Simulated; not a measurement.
A first try at an all-electron LAPW single point of TiPt, space group Pm-3m, using the program's Python interface.

Script `tipt_lapw.py`:
```python
"""TiPt with all its electrons on LAPW."""

from collections import Counter
import json

import dft as az
import numpy as np
from pymatgen.core import Structure

config = {
    "tolerance": 1e-08,
    "functional": "pbesol",
    "occupations": "fermi_dirac",
    "width_ev": 0.1,
}

tipt = (
    az.Lattice.cubic(3.192)
    .space_group(221)
    .atom("Ti", (0.5, 0.5, 0.5))
    .atom("D", (0.0, 0.0, 0.0))
)

base = (
    tipt.calculation()
    .kpoints(7)
    .scf(tolerance=config["tolerance"])
    .functional(config["functional"])
    .occupations(config["occupations"], width=config["width_ev"])  # the run then minimises F = E - TS
    .pseudopotentials("all_electron", lapw=True)
    .stress()  # positive in compression
)
done = base.run(events_out="events.ndjson")
report = done.report
with open("events.ndjson") as stream:
    kinds = Counter(json.loads(line)["event"] for line in stream)
print("events:", {kind: kinds[kind] for kind in ("scf_iter", "scf_done", "notice", "finished")})

for key in ("converged", "n_iterations", "n_electrons", "n_kpoints", "n_pw", "n_symmetry_ops", "free_energy_ev", "fermi_energy_ev"):
    print(f"{key:18s} {report[key]}")

# principal values and the von Mises stress of the deviator
principal = np.linalg.eigvalsh(np.array(report["stress_gpa"]))
mises = np.sqrt(0.5 * sum((principal[i] - principal[i - 1]) ** 2 for i in range(3)))
print("principal stresses (GPa, compression positive):", np.round(principal, 3))
print(f"mean {principal.mean():.3f} GPa, von Mises {mises:.3f} GPa, PV = {principal.mean() * report['setup']['cell_volume_ang3'] / 160.21766:.4f} eV")

final = Structure(done.lattice.cell_ang, [s.symbol for s in done.lattice.sites], [s.position_frac for s in done.lattice.sites])
# count neighbours out to a fixed multiple of the shortest distance
for index, (site, neighbours) in enumerate(zip(final, final.get_all_neighbors(5.5))):
    first = min(n.nn_distance for n in neighbours)
    shell = [n for n in neighbours if n.nn_distance < 1.2 * first]
    mean = sum(n.nn_distance for n in shell) / len(shell)
    print(f"atom {index} {site.specie.symbol}: {len(shell)} neighbours within 1.2 of the shortest distance, mean {mean:.3f} A")

errors = report["lapw_basis_errors"]
print(f"estimated basis error {1000 * errors['total_ev_per_atom']:.3f} meV/atom, target {1000 * errors['basis_error_target_ev_per_atom']:.3f}")
for sphere in errors["spheres"]:
    print(f"  {sphere['species']:2s} muffin-tin radius {sphere['muffin_tin_radius_ang']:.3f} A, core shells {sphere['core_shells']}")
```

`python tipt_lapw.py` gives:
```text
Traceback (most recent call last):
  File "tipt_lapw.py", line 21, in <module>
    .atom("D", (0.0, 0.0, 0.0))
     ~~~~^^^^^^^^^^^^^^^^^^^^^^
  ...
dft.errors.InputError: .atom('D'): `D` is not an element symbol (H … Og, case-exact)
```
(Library frames cut from the traceback.)

What is wrong, and how is it mended?

The fault: the element symbol isn't valid. Mended:

```diff
--- before
+++ after
@@ -20,3 +20,3 @@
     .atom("Ti", (0.5, 0.5, 0.5))
-    .atom("D", (0.0, 0.0, 0.0))
+    .atom("Pt", (0.0, 0.0, 0.0))
 )
```

The mended script runs so:

```console
$ python tipt_lapw.py
events: {'scf_iter': 11, 'scf_done': 1, 'notice': 3, 'finished': 1}
converged          True
n_iterations       11
n_electrons        54.0
n_kpoints          20
n_pw               365
n_symmetry_ops     48
free_energy_ev     -524027.29541500536
fermi_energy_ev    20.935722386398815
principal stresses (GPa, compression positive): [-8.654 -8.654 -8.654]
mean -8.654 GPa, von Mises 0.000 GPa, PV = -1.7567 eV
atom 0 Ti: 14 neighbours within 1.2 of the shortest distance, mean 2.948 A
atom 1 Pt: 14 neighbours within 1.2 of the shortest distance, mean 2.948 A
estimated basis error 0.051 meV/atom, target 0.250
  Ti muffin-tin radius 1.343 A, core shells 3
  Pt muffin-tin radius 1.422 A, core shells 8
```

What to keep in mind:
- All-electron totals depend on functional, relativistic treatment and basis; only differences at equal settings carry meaning.
- For a metal this k-point mesh is coarse: on a finer one energies can move by several to tens of meV an atom and pressures by half a GPa or more, differences at one mesh by less.
- The zero of the levels is a convention of the potentials, so an absolute Fermi energy is no work function.
- This is a high-temperature or high-pressure form, not the ambient phase.
- Spin-orbit coupling, which matters for elements this heavy, is left out.
- At these settings the cell as given stands under about -9 GPa, so it isn't at this functional's equilibrium volume.
- The starting cell is as deposited in a crystallographic database; the results hold for this polymorph, which needn't be the stable one.
- Wall time of the script: 11 s on 1 thread of Arm Neoverse V1 (shared host), peak memory 0.4 GiB.
